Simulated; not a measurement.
# NbRu (Pm-3m): convergence with k mesh

Aim: find how far k mesh must go before the results for NbRu settle, at r2SCAN. This setting moves, with any that are tied to it; all else stays.

Everything below comes from runs of the program. Logs are shortened: lines on timing, memory, paths and dates and some standing lists are left out, and cuts for length are marked.

## (1) The structure

It takes space group Pm-3m (No. 221, cubic). Conventional cell: a = 3.184 Å, b = 3.184 Å, c = 3.184 Å, α = 90.00°, β = 90.00°, γ = 90.00°. Ru (site symmetry m-3m) is surrounded by 8 Nb at 2.76 Å. Around Nb (site symmetry m-3m) lie 8 Ru at 2.76 Å.

## (2) With k mesh 3 × 3 × 3

File input.yaml:

```yaml
crystal:
  lattice:
    - [3.184, 0.0, 0.0]
    - [0.0, 3.184, 0.0]
    - [0.0, 0.0, 3.184]
  atoms:
    - { symbol: Ru, position: [0.5, 0.5, 0.5] }
    - { symbol: Nb, position: [0.0, 0.0, 0.0] }
hamiltonian:
  xc: r2scan
  pseudopotentials: { kind: paw }
kpoints:
  mp_grid: { grid: [3, 3, 3] }
scf:
  occupations: { method: cold, width: 0.1 }
output:
  forces: true
  stress: true
  eigenvalues: true
```

Potentials or basis: built-in PAW.

Launch:

```console
$ dft run input.yaml --threads 2 --pin off --max-ram 5632MiB --backend cpu --events-out ev --progress --plain --runs-dir out
```

The program printed:

```text
Warning: RAYON_NUM_THREADS=2 ignored (pool sized by the plan → 2); use --threads N
Engine: dft, aarch64-unknown-linux-gnu
Pseudopotentials: kind: paw
Pseudopotential: Ru, paw, valence charge 16, recommended cutoff 500 eV (meta_gga), Ru.paw
Pseudopotential: Nb, paw, valence charge 13, recommended cutoff 500 eV (meta_gga), Nb.paw
Functional definition: r2SCAN
  parameter k0 = 0.174
  parameter k1 = 0.065
  parameter a1 = 4.9479
  exchange = r2scan_x(k0 = k0, k1 = k1, a1 = a1)
  correlation = r2scan_c
Crystal: 2 atoms, lattice volume = 32.279 Å³
Basis set: ecut = 500 eV, 799 PW (Γ), exchange–correlation on 96×96×96 points (64 copies of the dense FFT grid, shifted against one another)
Bands: 19, of which v1, the nominal top of the filled ones, is band 15 counted from 1 (14 counted from 0)
Symmetry: 48 space group operations
Space group: Pm-3m (ITA 221), of the structure as read, at distance tolerance 3.2e-5 Å
k-points: 4 of 27
Non-local potential: Ru, projectors of the file, l = 0: 3, l = 1: 2, l = 2: 2, l = 3: 1
Non-local potential: Nb, projectors of the file, l = 0: 3, l = 1: 2, l = 2: 2, l = 3: 1
PAW form: soft (Blöchl's): semilocal exchange-correlation on the pseudo side does not see the compensation charge
PAW frozen core: Ru, regenerated for the run's functional (the file was generated under x = pbe(κ = 0.804, μ = 0.2195149727645171), c = pbe(β = 0.06672455060314922))
PAW frozen core: Nb, regenerated for the run's functional (the file was generated under x = pbe(κ = 0.804, μ = 0.2195149727645171), c = pbe(β = 0.06672455060314922))
PAW one-centre angular grid: Ru, 590 points (default); XC on 160 Gauss nodes
PAW one-centre angular grid: Nb, 590 points (default); XC on 160 Gauss nodes
Initial density: superposition of atomic densities (neutral atoms: chi_scale 0, normalization atom), corrected by the library's trained network
Initial wavefunctions: pseudopotential atomic-orbital guess
Functional: x = r2scan, c = r2scan; τ floored in thin density (d = 2e-4 eV/Å³)
SCF iter   1: F=—  HF=-10455.026470 eV  |F-HF|=—  |Δ(HF+E_count)|=         —  Δρ=1.68e-2  dr2=1.69e-1  dr2_τ=3.03e-2  ethr=1.77e-3  ⟨swp⟩=4.8  Hψ=326  notcnv=0
preconditioner: auto → none  [insulator: Δε(μ)=0.399 eV  Ē_g=5.293 eV  σ=0.100 eV  W_gap=0.62  n_scr=6 (ndim 8)  ℏωp=23.6 eV  f_vac=0.000  D(μ)=6.69/eV (n_scr^D=122)  ε∞_Penn≈20.8]
SCF iter   2: F=—  HF=-10455.128108 eV  |F-HF|=—  |Δ(HF+E_count)|=   1.02e-1  S|Δr|=    0.00e0  Δρ=4.43e-2  dr2=1.15e0  dr2_τ=1.02e-1  ethr=5.83e-4  ⟨swp⟩=2.2  Hψ=151  notcnv=0  defer=1  recentre
SCF iter   3: F=—  HF=-10455.007680 eV  |F-HF|=—  |Δ(HF+E_count)|=   1.20e-1  S|Δr|=    0.00e0  Δρ=8.84e-3  dr2=3.88e-2  dr2_τ=6.25e-4  ethr=5.83e-4  ⟨swp⟩=2.2  Hψ=120  notcnv=0  defer=1
SCF iter   4: F=—  HF=-10455.002271 eV  |F-HF|=—  |Δ(HF+E_count)|=   5.41e-3  S|Δr|=    0.00e0  Δρ=2.16e-3  dr2=3.90e-4  dr2_τ=8.83e-5  ethr=1.34e-4  ⟨swp⟩=2.5  Hψ=139  notcnv=0  defer=1
SCF iter   5: F=—  HF=-10455.002492 eV  |F-HF|=—  |Δ(HF+E_count)|=   2.21e-4  S|Δr|=    0.00e0  Δρ=6.90e-4  dr2=6.40e-5  dr2_τ=3.05e-5  ethr=1.35e-6  ⟨swp⟩=2.0  Hψ=127  notcnv=0  defer=1
SCF iter   6: F=—  HF=-10455.002499 eV  |F-HF|=—  |Δ(HF+E_count)|=   7.18e-6  S|Δr|=    0.00e0  Δρ=2.91e-4  dr2=1.33e-5  dr2_τ=9.56e-7  ethr=2.21e-7  ⟨swp⟩=2.2  Hψ=121  notcnv=0  defer=1
SCF iter   7: F=—  HF=-10455.002500 eV  |F-HF|=—  |Δ(HF+E_count)|=   3.50e-7  S|Δr|=    0.00e0  Δρ=2.70e-5  dr2=2.69e-7  dr2_τ=2.01e-8  ethr=4.58e-8  ⟨swp⟩=2.2  Hψ=132  notcnv=0  defer=1
SCF iter   8: F=-10455.002500 eV  HF=-10455.002500 eV  |F-HF|=7.42e-9  |Δ(HF+E_count)|=   9.35e-9  S|Δr|=    0.00e0  Δρ=4.84e-6  dr2=9.10e-9  dr2_τ=6.51e-10  ethr=3.45e-10  ⟨swp⟩=5.0  Hψ=281  notcnv=0
SCF 1 converged in 8 iterations: F = -10455.002500 eV  dr2 = 9.10e-9
SCF converged after 8 iterations
Stability not checked: this state was not tested for a lower state beside it, because cold or Methfessel-Paxton smearing, or corrected tetrahedra, fill the levels in a way that the test cannot read (fill_not_monotonic; see scf.lower_state_search)
Free energy (F): -10455.002500 eV
Harris-Foulkes:  -10455.002500 eV  (|F-HF|=7.42e-9)
Internal energy: -10454.990392 eV  (E = F + TS)
E sigma→0 (E₀):  -10454.998464 eV
Entropy (-TS):   -0.012108 eV (-6.054 meV/atom)
Fermi energy:    20.538832 eV
--- Per-component energies (eV) ---
  E_band       = -181.518238
  E_kinetic    = 905.978125
  E_local      = -2092.558080  (includes V_loc(G=0)·N_el)
  E_nonlocal   = 460.259827
  E_hartree    = 675.282198
  E_xc         = -353.751436
  E_vxc        = -503.299475  (∫ρ·V_xc dr)
  E_paw        = -6568.599734  (= ΣΔE_a)
  E_vpaw       = -336.085847  (= ΣTr[D̂ρ^β])
  E_aug_tail   = 0.000091  (compensation charges beyond the density's cutoff)
  E_vtau       = 33.627107  (kinetic-family band-sum trace: ∫τ·v_τ [+ j·A + Jᵃ·Aᵃ] dr)
  E_ewald      = -3481.097996
  E_core_change = -0.503386  (= ΣΔE_core)
  E_smearing   = -0.012108  (= −TS)
  E_closure    = -0.000000  (closes the sum)
  Σ components = -10455.002500   (vs F -10455.002500, Δ=0.00e0)
--- Forces (eV/Å), atoms counted from 1 ---
  atom   1  Ru     0.00000000    -0.00000000    -0.00000000
  atom   2  Nb    -0.00000000    -0.00000000     0.00000000
  max |Σ_I F_I| component: 4.19e-29 eV/Å
--- Stress (GPa, compression-positive) ---
       -6.597356      -0.000000       0.000000
       -0.000000      -6.597356       0.000000
        0.000000       0.000000      -6.597356
  P = ⅓ Tr σ = -6.5974 GPa (-65.974 kbar)
--- Band table (eV) ---
  k-point 0: bands = ["-54.8652", "-37.1309", "-24.0409", "-24.0409", "-24.0409", "-12.2522", "-12.2522", "-12.2522", "12.5208", "14.5812", "14.5812", "18.0507", "18.0507", "18.0507", "21.3807", "21.3807", "23.9102", "23.9102", "23.9102"]
  k-point 1: bands = ["-54.8592", "-37.1115", "-24.1112", "-24.0290", "-24.0290", "-12.5610", "-12.2475", "-12.2475", "14.6270", "15.7550", "15.9805", "18.0160", "18.0160", "18.7248", "19.2413", "20.9529", "20.9529", "21.8882", "22.7128"]
  k-point 2: bands = ["-54.8535", "-37.0863", "-24.1225", "-24.1112", "-24.0198", "-12.5210", "-12.4893", "-12.2231", "14.8346", "15.3347", "16.7283", "17.3738", "17.8227", "18.6950", "20.5082", "21.0959", "21.6894", "22.4904", "24.1417"]
  k-point 3: bands = ["-54.8480", "-37.0613", "-24.1075", "-24.1059", "-24.1059", "-12.4952", "-12.4952", "-12.4845", "15.9780", "16.5943", "16.5943", "16.9677", "17.3718", "17.3718", "20.9840", "20.9840", "22.6384", "22.6384", "25.6335"]
```

Wall time 0.68 s (2 threads of Arm Neoverse V2, shared host); peak memory 0.33 GiB.

Results:

```
Free energy            : -10455.0025 eV
Pressure               : -6.6 GPa
Band gap on the k mesh : none (metal or under the smearing width)
```

## (3) With k mesh 4 × 4 × 4

Changes to input.yaml since step 2:

```diff
@@ -12,3 +12,3 @@
 kpoints:
-  mp_grid: { grid: [3, 3, 3] }
+  mp_grid: { grid: [4, 4, 4] }
 scf:
```

Potentials or basis: built-in PAW.

Launch:

```console
$ dft run input.yaml --threads 2 --pin off --max-ram 5632MiB --backend cpu --events-out ev --progress --plain --runs-dir out
```

Run time: 0.86 s. Hardware: 2 threads of Arm Neoverse V2, shared host; peak memory 0.33 GiB.

What came out:

| Item | Value |
| --- | --- |
| Free energy | -10454.6294 eV |
| Pressure | -4.7 GPa |
| Band gap on the k mesh | none (metal or under the smearing width) |

## (4) With k mesh 5 × 5 × 5

Changes to input.yaml since step 3:

```diff
@@ -12,3 +12,3 @@
 kpoints:
-  mp_grid: { grid: [4, 4, 4] }
+  mp_grid: { grid: [5, 5, 5] }
 scf:
```

Launch:

```console
$ dft run input.yaml --threads 2 --pin off --max-ram 5632MiB --backend cpu --events-out ev --progress --plain --runs-dir out
```

Wall time 0.83 s (2 threads of Arm Neoverse V2, shared host); peak memory 0.33 GiB.

What came out:

* Free energy: -10454.7689 eV
* Pressure: -6.0 GPa
* Band gap on the k mesh: none (metal or under the smearing width)

## (5) With k mesh 6 × 6 × 6

Changes to input.yaml since step 4:

```diff
@@ -12,3 +12,3 @@
 kpoints:
-  mp_grid: { grid: [5, 5, 5] }
+  mp_grid: { grid: [6, 6, 6] }
 scf:
```

Launch:

```console
$ dft run input.yaml --threads 2 --pin off --max-ram 5632MiB --backend cpu --events-out ev --progress --plain --runs-dir out
```

Run time: 1.2 s. Hardware: 2 threads of Arm Neoverse V2, shared host; peak memory 0.34 GiB.

What came out:

```
Free energy            : -10454.7265 eV
Pressure               : -5.1 GPa
Band gap on the k mesh : none (metal or under the smearing width)
```

## (6) With k mesh 8 × 8 × 8

Changes to input.yaml since step 5:

```diff
@@ -12,3 +12,3 @@
 kpoints:
-  mp_grid: { grid: [6, 6, 6] }
+  mp_grid: { grid: [8, 8, 8] }
 scf:
```

Potentials or basis: built-in PAW.

Launch:

```console
$ dft run input.yaml --threads 2 --pin off --max-ram 5632MiB --backend cpu --events-out ev --progress --plain --runs-dir out
```

Wall time 1.5 s (2 threads of Arm Neoverse V2, shared host); peak memory 0.36 GiB.

The run converged. Its results:

- Free energy: -10454.7105 eV
- Pressure: -5.3 GPa
- Band gap on the k mesh: none (metal or under the smearing width)

## (7) With k mesh 9 × 9 × 9

Changes to input.yaml since step 6:

```diff
@@ -12,3 +12,3 @@
 kpoints:
-  mp_grid: { grid: [8, 8, 8] }
+  mp_grid: { grid: [9, 9, 9] }
 scf:
```

Launch:

```console
$ dft run input.yaml --threads 2 --pin off --max-ram 5632MiB --backend cpu --events-out ev --progress --plain --runs-dir out
```

Run time: 1.5 s. Hardware: 2 threads of Arm Neoverse V2, shared host; peak memory 0.36 GiB.

Results (log left out):

```yaml
Free_energy: -10454.7278 eV
Pressure: -5.7 GPa
Band_gap_on_the_k_mesh: none (metal or under the smearing width)
```

## (8) With k mesh 11 × 11 × 11

Changes to input.yaml since step 7:

```diff
@@ -12,3 +12,3 @@
 kpoints:
-  mp_grid: { grid: [9, 9, 9] }
+  mp_grid: { grid: [11, 11, 11] }
 scf:
```

Launch:

```console
$ dft run input.yaml --threads 2 --pin off --max-ram 5632MiB --backend cpu --events-out ev --progress --plain --runs-dir out
```

Wall time 2 s (2 threads of Arm Neoverse V2, shared host); peak memory 0.38 GiB.

Results (log left out):

```
Free energy            : -10454.7313 eV
Pressure               : -5.7 GPa
Band gap on the k mesh : none (metal or under the smearing width)
```

## (9) With k mesh 14 × 14 × 14

Changes to input.yaml since step 8:

```diff
@@ -12,3 +12,3 @@
 kpoints:
-  mp_grid: { grid: [11, 11, 11] }
+  mp_grid: { grid: [14, 14, 14] }
 scf:
```

Potentials or basis: built-in PAW.

Launch:

```console
$ dft run input.yaml --threads 2 --pin off --max-ram 5632MiB --backend cpu --events-out ev --progress --plain --runs-dir out
```

Run time: 3.7 s. Hardware: 2 threads of Arm Neoverse V2, shared host; peak memory 0.42 GiB.

Results (log left out):

```yaml
Free_energy: -10454.7265 eV
Pressure: -5.7 GPa
Band_gap_on_the_k_mesh: none (metal or under the smearing width)
```

## (10) The series at a glance

```tsv
k mesh	energy less the tightest run, at zero smearing (meV/atom)	pressure (GPa)	SCF cycles	CPU time (s)	peak memory (GiB)
3 × 3 × 3	-136.49	-6.60	8	1.2	0.33
4 × 4 × 4	49.69	-4.74	8	1.5	0.33
5 × 5 × 5	-20.10	-6.01	8	1.5	0.33
6 × 6 × 6	0.68	-5.11	8	2.2	0.34
8 × 8 × 8	8.35	-5.32	7	2.8	0.36
9 × 9 × 9	-0.46	-5.69	7	2.7	0.36
11 × 11 × 11	-2.74	-5.69	7	3.8	0.38
14 × 14 × 14	0.00	-5.73	7	7.2	0.42
```

Against the tightest run, the pressure stays within 0.1 GPa from 9 × 9 × 9 on. Not settled before the last step: the energy (to 1 meV/atom). Meshes of other sizes hit other points, so gaps and Fermi surfaces needn't settle smoothly. The tightest run that finished is the yardstick and may itself not be fully converged.

Caveats: the PAW data sets come from PBE, with cores solved anew for the run's functional, which leaves a small shift of forces and pressure.
